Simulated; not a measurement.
The system is SrClF.

```
CELL_PARAMETERS angstrom
4.12590 0.00000 0.00000
0.00000 4.12590 0.00000
0.00000 0.00000 6.95790
ATOMIC_POSITIONS crystal
Sr 0.00000 0.50000 0.79850
Sr 0.50000 0.00000 0.20150
Cl 0.00000 0.50000 0.35710
Cl 0.50000 0.00000 0.64290
F 0.50000 0.50000 0.00000
F 0.00000 0.00000 0.00000
```

- Program: an electronic-structure code
- Task: single point
- Functional: PBE
- Potentials or basis: built-in PAW
- Cutoff: 420 eV (not typed: the program's choice for these potentials)
- k mesh: 7 × 7 × 4
- Occupations: fermi-dirac, width 0.05 eV
- Spin: no spin polarisation

On this cell: pressure 1.7 GPa; largest force 0.039 eV/Å; band gap on the k mesh 5.91 eV, direct.

The same run follows on a disturbed copy (atoms moved at random, drawn with an rms of 0.05 Å):

```
CELL_PARAMETERS angstrom
4.12590 0.00000 0.00000
0.00000 4.12590 0.00000
0.00000 0.00000 6.95790
ATOMIC_POSITIONS crystal
Sr 0.99827 0.48695 0.79680
Sr 0.50217 0.99813 0.19998
Cl 0.00870 0.50128 0.35332
Cl 0.48739 0.99413 0.64518
F 0.51148 0.51143 0.99926
F 0.00120 0.00258 0.00147
```

Question: What changes?

Answer: The energy moves by +4.3 meV/atom; pressure 1.9 GPa; largest force 0.310 eV/Å; band gap on the k mesh 5.88 eV, direct.

Forces on the atoms (eV/Å):
```
Sr   0.066  0.214  0.004
Sr   0.029  0.114  0.077
Cl  -0.094 -0.037  0.101
Cl   0.148  0.026 -0.075
F   -0.186 -0.245 -0.034
F    0.037 -0.072 -0.073
```

Stress tensor (GPa, compression positive):
```
 1.82 -0.03 -0.16
-0.03  1.87 -0.17
-0.16 -0.17  1.94
```

Caveats: odd divisions of the mesh miss points on the zone boundary, where band edges often lie, so the gap on the mesh can be too wide.

A k mesh can miss the band edges.

Time and hardware: of two timed runs behind this (PBE single point; inputs of 6 atoms), the shorter needed 3.5 s of wall time and the longer 19 s, on 2 threads of Arm Neoverse V1. Launch command: `dft run input.yaml --threads 2 --pin off --max-ram 5120MiB --backend cpu --events-out ev --progress --plain --runs-dir out`. The hosts were shared, so the times are rough. The program was a development build.
